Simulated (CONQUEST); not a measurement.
# Nb (Fm-3m) in CONQUEST: notebook

Runs on Nb. Level: revPBE. Tasks: equation of state.

Everything below comes from runs of CONQUEST 1.3. Logs are shortened: lines on timing, memory, paths and dates and some standing lists are left out, and cuts for length are marked.

### 1 The structure

It takes space group Fm-3m (No. 225, cubic). Conventional cell: a = 4.230 Å, b = 4.230 Å, c = 4.230 Å, α = 90.00°, β = 90.00°, γ = 90.00°. Nb (site symmetry m-3m) has 12 Nb at 2.99 Å as nearest neighbours.

This isn't the form of Nb at room conditions, which is bcc.

### 2 Equation of state, revPBE, 17.79 Å³/atom (volume scaled by 0.94)

The input, Conquest_input:

```
IO.Title Nb
IO.Coordinates coords.dat
IO.FractionalAtomicCoords F
IO.Iprint 2
IO.Iprint_init 1
General.NumberOfSpecies 1
General.PseudopotentialType hamann
General.FunctionalType 102
General.DifferentFunctional T
AtomMove.TypeOfRun static
AtomMove.FullStress T
Grid.PointsAlongX 36
Grid.PointsAlongY 36
Grid.PointsAlongZ 60
DM.SolutionMethod diagon
Diag.MPMesh T
Diag.GammaCentred T
Diag.MPMeshX 4
Diag.MPMeshY 4
Diag.MPMeshZ 3
Diag.kT 0.00099223
minE.SCTolerance 1e-6
SC.MaxIters 100
IO.AtomChargeOutput T
SC.LateStageReset 10
SC.AbsResidual T
%block ChemicalSpeciesLabel
1 92.910 Nb
%endblock
```

The input, coords.dat:

```
    5.5369022241     0.0000000000     0.0000000000
    0.0000000000     5.5369022241     0.0000000000
    0.0000000000     0.0000000000     7.8303622199
2
  0.0000000000   0.0000000000   0.0000000000 1 T T T
  2.7684511121   2.7684511121   3.9151811100 1 T T T
```

Potentials or basis: PseudoDojo NC PBE, SZ, grid of 36 × 36 × 60 points.

The run is started by

```sh
Conquest
```

Standard output:

```text
Simulation cell dimensions:     5.5369 a0 x     5.5369 a0 x     7.8304 a0

      Atomic coordinates (a0)
         Atom         X         Y         Z  Species
            1    0.0000    0.0000    0.0000        1
            2    2.7685    2.7685    3.9152        1

         Monkhorst-Pack mesh:   4 x   4 x   3 gamma-centred
        This calculation includes non-local pseudopotentials,
         with a maximum core radius of      8.30698119

    Job title: Nb
    Job to be run: static calculation

    Ground state search:
      Support functions represented with PAO basis
      1:1 PAO to SF mapping
      Non-spin-polarised electrons
      Solving for the K matrix using diagonalisation
      Using Fermi-Dirac smearing

    Integration grid size:     36 x   36 x   60

    Integration grid spacing:  0.154 a0 x 0.154 a0 x 0.131 a0

    Number of species:  1
    --------------------------------------------------------
    |   #  mass (au)  Charge (e)  SF Rad (a0)  NSF  Label  |
    --------------------------------------------------------
    |   1     92.910      13.000        8.613   10  Nb     |
    --------------------------------------------------------
          SCF tolerance:                 0.00000100
          SCF iterations:               100

    The functional used will be GGA revPBE98

           radial cut-off to be used is taken to be max PAO cut-off radius for this species:    8.306981

           greatest ang. mom. for making density from PAOs:  2
    Minimum blocs/proc is     1215. Maximum blocs/proc is     1215
    set_atom_dens: In set_atomic_density, electrons :      26.000000000000
 matrix_size & matrix_size_padH =           20          20

    Screened ion int: energy:     -91.384312324830 Ha

    new_SC_potl: Starting.  Tolerance:  0.10000E-05

    PulayMixSC: Starting Pulay mixing, A_up =  0.500 A_dn =  0.500
    PulayMixSC: Spin non-polarised calculation.
          Harris-Foulkes Energy            :      -124.518675310187078 Ha
          GroundState Energy (E-(1/2)TS)   :      -124.519042636238808 Ha
          Free Energy (E-TS)               :      -124.519409962290538 Ha
          DFT Total Energy                 :      -124.504232630164324 Ha
          Total number of electrons        :        26.000000000000185
    PulayMixSC: Pulay iteration     1 residual:              0.12676E+01
          Harris-Foulkes Energy            :      -124.508362103053756 Ha
          GroundState Energy (E-(1/2)TS)   :      -124.508703489260427 Ha
          Free Energy (E-TS)               :      -124.509044875467112 Ha
          DFT Total Energy                 :      -124.505336323921455 Ha
          Total number of electrons        :        26.000011911762044
    PulayMixSC: Pulay iteration     2 residual:              0.22233E-01
          Harris-Foulkes Energy            :      -124.505691754540081 Ha
          GroundState Energy (E-(1/2)TS)   :      -124.505991968449564 Ha
          Free Energy (E-TS)               :      -124.506292182359033 Ha
          DFT Total Energy                 :      -124.505691234410193 Ha
          Total number of electrons        :        26.000023009244508
    PulayMixSC: Pulay iteration     3 residual:              0.65608E-03
          Harris-Foulkes Energy            :      -124.505688494055420 Ha
          GroundState Energy (E-(1/2)TS)   :      -124.505990242483364 Ha
          Free Energy (E-TS)               :      -124.506291990911294 Ha
          DFT Total Energy                 :      -124.505688455513791 Ha
          Total number of electrons        :        26.000023983341016
    PulayMixSC: Pulay iteration     4 residual:              0.14654E-03
          Harris-Foulkes Energy            :      -124.505688073449903 Ha
          GroundState Energy (E-(1/2)TS)   :      -124.505990177274299 Ha
          Free Energy (E-TS)               :      -124.506292281098695 Ha
          DFT Total Energy                 :      -124.505688070315458 Ha
          Total number of electrons        :        26.000024715317007
    PulayMixSC: Pulay iteration     5 residual:              0.24772E-04
          Harris-Foulkes Energy            :      -124.505688520820328 Ha
          GroundState Energy (E-(1/2)TS)   :      -124.505990527751109 Ha
          Free Energy (E-TS)               :      -124.506292534681904 Ha
          DFT Total Energy                 :      -124.505688520820684 Ha
          Total number of electrons        :        26.000025832049829
    PulayMixSC: Pulay iteration     6 residual:              0.10781E-05
          Harris-Foulkes Energy            :      -124.505687970114622 Ha
          GroundState Energy (E-(1/2)TS)   :      -124.505989976881054 Ha
          Free Energy (E-TS)               :      -124.506291983647486 Ha
          DFT Total Energy                 :      -124.505687970110330 Ha
          Total number of electrons        :        26.000027674432612
    PulayMixSC: Pulay iteration     7 residual:              0.14779E-06
    PulayMixSC: Reached SCF tolerance of  0.14779E-06 after      7 iterations
      | Number of electrons      =        26.000028
      |* band energy as 2Tr[K.H] =       -27.803945983575080 Ha
      |  screened ion-ion energy =       -91.384312324830205 Ha
      |  Ha correction           =         1.054104038895558 Ha
      |  XC correction           =        -6.371533755313271 Ha
      | GS Energy as E-(1/2)TS   =      -124.505989976881054 Ha
      | Free Energy as E-TS      =      -124.506291983647486 Ha
      |* Harris-Foulkes energy   =      -124.505687970114622 Ha
      |* DFT total energy        =      -124.505687970110330 Ha
      |  estimated accuracy      =        -0.000000000004292 Ha

    force: Forces on atoms (Ha/a0)
    force:  Atom   X              Y              Z
    force:     1   0.0000000000   0.0000000000   0.0000000000
    force:     2  -0.0000000002  -0.0000000002  -0.0000000003

    force: Maximum force :        0.00000000(Ha/a0) on atom         2 in z direction
    force: Force Residual:        0.00000000 Ha/a0
    force: Total stress:        -14.52665400    -0.00000000     0.00000000 GPa
                             0.00000000   -14.52665400     0.00000000
                             0.00000000     0.00000000   -14.47689171
    force: Average pressure:     14.51006657 GPa

    force: Finished force
    get_E_and_F: Change in energy during last step of electronic optimisation:  0.55071E-06

    BIBLIOGRAPHY: Please consider citing the following references in the conquest.bib file

    CONQUEST:         Bowler2002pt, Miyazaki2004, Nakata2020
    Basis:            Bowler2019
    DM:               Bowler:2006xr
    Pseudopotentials: Hamann2013, Bowler2019
    XC functional:    Zhang1998

    Warnings written to file Conquest_warnings; please check
```

Run time: 21 s. Hardware: 1 thread of Intel Xeon 6975P-C (Granite Rapids), shared host; peak memory 0.64 GiB.

The run converged, but some of its settings lie outside the range that counts as converged, so its numbers aren't taken as properties of the crystal.

Results:

```
Free energy            : -3387.9888 eV
Pressure               : 14.5 GPa
Band gap on the k mesh : none (metal or under the smearing width)
```

Caveat: the k mesh is coarse (spacing up to 0.54 Å⁻¹), so the values aren't converged; the potentials were made for another functional, which shifts forces and pressure; the atomic basis is small; the basis of atomic orbitals isn't converged, which shifts pressures, moduli and gaps.

### 3 Equation of state, revPBE, 18.16 Å³/atom (volume scaled by 0.96)

Conquest_input is that of step 2.

The input, coords.dat:

```
    5.5758957780     0.0000000000     0.0000000000
    0.0000000000     5.5758957780     0.0000000000
    0.0000000000     0.0000000000     7.8855074327
2
  0.0000000000   0.0000000000   0.0000000000 1 T T T
  2.7879478890   2.7879478890   3.9427537164 1 T T T
```

Potentials or basis: PseudoDojo NC PBE, SZ, grid of 36 × 36 × 60 points.

The run is started by

```sh
Conquest
```

Wall time 26 s (1 thread of Intel Xeon 6975P-C (Granite Rapids), shared host); peak memory 0.61 GiB.

The run converged, but some of its settings lie outside the range that counts as converged, so its numbers aren't taken as properties of the crystal.

Results:

```yaml
Free_energy: -3388.0470 eV
Pressure: 10.2 GPa
Band_gap_on_the_k_mesh: none (metal or under the smearing width)
```

Caveat: the k mesh is coarse (spacing up to 0.53 Å⁻¹), so the values aren't converged; the potentials were made for another functional, which shifts forces and pressure; the atomic basis is small; the basis of atomic orbitals isn't converged, which shifts pressures, moduli and gaps; the run breaks the cell's symmetry a little.

### 4 Equation of state, revPBE, 18.54 Å³/atom (volume scaled by 0.98)

Conquest_input is that of step 3.

The input, coords.dat:

```
    5.6143514467     0.0000000000     0.0000000000
    0.0000000000     5.6143514467     0.0000000000
    0.0000000000     0.0000000000     7.9398919610
2
  0.0000000000   0.0000000000   0.0000000000 1 T T T
  2.8071757234   2.8071757234   3.9699459805 1 T T T
```

The run is started by

```sh
Conquest
```

Run time: 21 s. Hardware: 1 thread of Intel Xeon 6975P-C (Granite Rapids), shared host; peak memory 0.61 GiB.

The run converged, but some of its settings lie outside the range that counts as converged, so its numbers aren't taken as properties of the crystal.

Results:

| Property | Result |
| --- | --- |
| Free energy | -3388.0855 eV |
| Pressure | 6.1 GPa |
| Band gap on the k mesh | none (metal or under the smearing width) |

Caveat: the k mesh is coarse (spacing up to 0.53 Å⁻¹), so the values aren't converged; the potentials were made for another functional, which shifts forces and pressure; the atomic basis is small; the basis of atomic orbitals isn't converged, which shifts pressures, moduli and gaps; the run breaks the cell's symmetry a little.

### 5 Equation of state, revPBE, 18.92 Å³/atom

Conquest_input is that of step 4.

The input, coords.dat:

```
    5.6522874046     0.0000000000     0.0000000000
    0.0000000000     5.6522874046     0.0000000000
    0.0000000000     0.0000000000     7.9935415072
2
  0.0000000000   0.0000000000   0.0000000000 1 T T T
  2.8261437023   2.8261437023   3.9967707536 1 T T T
```

The run is started by

```sh
Conquest
```

Wall time 27 s (1 thread of Intel Xeon 6975P-C (Granite Rapids), shared host); peak memory 0.58 GiB.

The run converged, but some of its settings lie outside the range that counts as converged, so its numbers aren't taken as properties of the crystal.

Results:

| Quantity | Value |
| --- | --- |
| Free energy | -3388.1053 eV |
| Pressure | 2.4 GPa |
| Band gap on the k mesh | none (metal or under the smearing width) |

Caveat: the k mesh is coarse (spacing up to 0.53 Å⁻¹), so the values aren't converged; the potentials were made for another functional, which shifts forces and pressure; the atomic basis is small; the basis of atomic orbitals isn't converged, which shifts pressures, moduli and gaps; the run breaks the cell's symmetry a little.

### 6 Equation of state, revPBE, 19.30 Å³/atom (volume scaled by 1.02)

Conquest_input is that of step 5.

The input, coords.dat:

```
    5.6897208624     0.0000000000     0.0000000000
    0.0000000000     5.6897208624     0.0000000000
    0.0000000000     0.0000000000     8.0464804109
2
  0.0000000000   0.0000000000   0.0000000000 1 T T T
  2.8448604312   2.8448604312   4.0232402054 1 T T T
```

Potentials or basis: PseudoDojo NC PBE, SZ, grid of 36 × 36 × 60 points.

The run is started by

```sh
Conquest
```

Run time: 22 s. Hardware: 1 thread of Intel Xeon 6975P-C (Granite Rapids), shared host; peak memory 0.58 GiB.

These settings aren't checked as converged: the numbers below hold their error.

What came out:

* Free energy: -3388.1085 eV
* Pressure: -1.0 GPa
* Band gap on the k mesh: none (metal or under the smearing width)

Caveat: the k mesh is coarse (spacing up to 0.52 Å⁻¹), so the values aren't converged; the potentials were made for another functional, which shifts forces and pressure; the atomic basis is small; the basis of atomic orbitals isn't converged, which shifts pressures, moduli and gaps; the run breaks the cell's symmetry a little.

### 7 Equation of state, revPBE, 19.68 Å³/atom (volume scaled by 1.04)

Conquest_input is that of step 6.

The input, coords.dat:

```
    5.7266681372     0.0000000000     0.0000000000
    0.0000000000     5.7266681372     0.0000000000
    0.0000000000     0.0000000000     8.0987317479
2
  0.0000000000   0.0000000000   0.0000000000 1 T T T
  2.8633340686   2.8633340686   4.0493658739 1 T T T
```

The run is started by

```sh
Conquest
```

It took 19 s on 1 thread of Intel Xeon 6975P-C (Granite Rapids), shared host; peak memory 0.58 GiB.

The run converged, but some of its settings lie outside the range that counts as converged, so its numbers aren't taken as properties of the crystal.

Results:

* Free energy: -3388.0963 eV
* Pressure: -4.1 GPa
* Band gap on the k mesh: none (metal or under the smearing width)

Caveat: the k mesh is coarse (spacing up to 0.52 Å⁻¹), so the values aren't converged; the potentials were made for another functional, which shifts forces and pressure; the atomic basis is small; the basis of atomic orbitals isn't converged, which shifts pressures, moduli and gaps; the run breaks the cell's symmetry a little.

### 8 Equation of state, revPBE, 20.06 Å³/atom (volume scaled by 1.06)

Conquest_input is that of step 7.

The input, coords.dat:

```
    5.7631447138     0.0000000000     0.0000000000
    0.0000000000     5.7631447138     0.0000000000
    0.0000000000     0.0000000000     8.1503174172
2
  0.0000000000   0.0000000000   0.0000000000 1 T T T
  2.8815723569   2.8815723569   4.0751587086 1 T T T
```

The run is started by

```sh
Conquest
```

It took 18 s on 1 thread of Intel Xeon 6975P-C (Granite Rapids), shared host; peak memory 0.55 GiB.

These settings aren't checked as converged: the numbers below hold their error.

Results:

```
Free energy            : -3388.0703 eV
Pressure               : -6.9 GPa
Band gap on the k mesh : none (metal or under the smearing width)
```

Caveat: the k mesh is coarse (spacing up to 0.52 Å⁻¹), so the values aren't converged; the potentials were made for another functional, which shifts forces and pressure; the atomic basis is small; the basis of atomic orbitals isn't converged, which shifts pressures, moduli and gaps; the run breaks the cell's symmetry a little.

### 9 Equation of state, revPBE

Potentials or basis: PseudoDojo NC PBE, SZ, grid of 36 × 36 × 60 points.

No new run: the results of the series are fitted here.

The run converged, but some of its settings lie outside the range that counts as converged (typed here: SC.LateStageReset = 10; SC.AbsResidual = T), so its numbers aren't taken as properties of the crystal.

What came out:

| Property | Result |
| --- | --- |
| Equilibrium volume | 19.18 Å³/atom |
| Bulk modulus | 169 GPa |
| Pressure derivative of the bulk modulus | 3.6 |

Caveat: the k mesh is coarse (spacing up to 0.53 Å⁻¹), so the values aren't converged; the potentials were made for another functional, which shifts forces and pressure; the atomic basis is small; the basis of atomic orbitals isn't converged, which shifts pressures, moduli and gaps.

### 10 For comparison

An earlier run on the cell as given: functional PBE; potentials or basis PseudoDojo NC PBE, DZP, grid cutoff 120 Ha; k mesh 9 × 9 × 6; occupations fermi-dirac, width 0.05 eV; no spin polarisation.

* Pressure: 0.8 GPa
* Band gap on the k mesh: none (metal or under the smearing width)
